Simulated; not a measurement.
Runs of the program on EuMg2Bi2. It takes space group P-3m1 (No. 164, trigonal). Conventional cell: a = 4.772 Å, b = 4.772 Å, c = 7.837 Å, α = 90.00°, β = 90.00°, γ = 120.00°. Bi (site symmetry 3m) has 4 Mg at 2.92 to 2.96 Å as nearest neighbours. Eu (site symmetry -3m) is surrounded by 6 Bi at 3.38 Å. Mg (site symmetry 3m) is surrounded by 4 Bi at 2.92 to 2.96 Å.

```tsv
task	level	spin	cell	k mesh	points for each segment of the path	gap on the mesh (eV)	pressure (GPa)	moment (μB)	relaxed volume (Å³/atom)	largest force (eV/Å)
relaxation of cell and atoms	PBEsol+D4	collinear, ferromagnetic start	relaxed	7 × 7 × 4	-	-	0.0	7.00	(a)	-
band structure	PBEsol	collinear, ferromagnetic start	as given	7 × 7 × 4	14	none	-0.5	6.99	-	0.22
relaxation of cell and atoms	PBEsol	collinear, ferromagnetic start	relaxed	7 × 7 × 4	-	none	0.0	7.00	30.24	-
relaxation of cell and atoms	RPBE+D3(BJ)	collinear, ferromagnetic start	relaxed	7 × 7 × 4	-	-	0.0	6.99	22.98	-
relaxation of cell and atoms	PBEsol+D3(BJ)	collinear, ferromagnetic start	relaxed	7 × 7 × 4	-	-	0.0	7.00	28.69	-
band structure	LDA	non-collinear, ferromagnetic start, SOC	as given	5 × 5 × 3	14	none	-2.0	6.96	-	(b)
```

Alike in all rows: potentials or basis built-in PAW; cutoff (eV) 420; smearing fermi-dirac 0.05 eV.

Q: Estimate the missing entries.

A: (a) 29.54; (b) 0.20.

Caveats: without U or exact exchange the f levels are misplaced, which can shift volumes; the PAW data sets come from PBE, with cores solved anew for the run's functional, which leaves a small shift of forces and pressure; spin-orbit coupling is left out, which moves the levels of the heavy elements (some runs); the plane-wave basis is chosen anew once the cell has moved, so the energies of steps on either side of that aren't comparable (some runs); the electronic state changed during the relaxation (some runs); the volume moved by over 15 % (some runs); the volume moved by -26 % from the deposited cell, more than functionals usually miss (some runs).

A k mesh can miss the band edges, and rows without SOC leave out spin-orbit coupling on Bi, Eu.

A gap of «none» marks a metal or a gap under the smearing width.

Runs at the PBE level aren't shown here.

Wall times with 5 atoms in the input: PBEsol band structure, 28 s; PBEsol cell relaxation, 38 s; PBEsol+D4 cell relaxation, 49 s; PBEsol+D3(BJ) cell relaxation, 50 s; RPBE+D3(BJ) cell relaxation, 92 s; LDA band structure with spin-orbit coupling, 3.3 min. They ran on 2 threads of Intel Xeon 6975P-C (Granite Rapids) or Intel Xeon Platinum 8488C (Sapphire Rapids). Launch command: `dft run input.yaml --threads 2 --pin off --max-ram 5632MiB --backend cpu --events-out ev --progress --plain --runs-dir out`. This isn't a like-for-like benchmark. The hosts were shared with other jobs. The program was a development build.
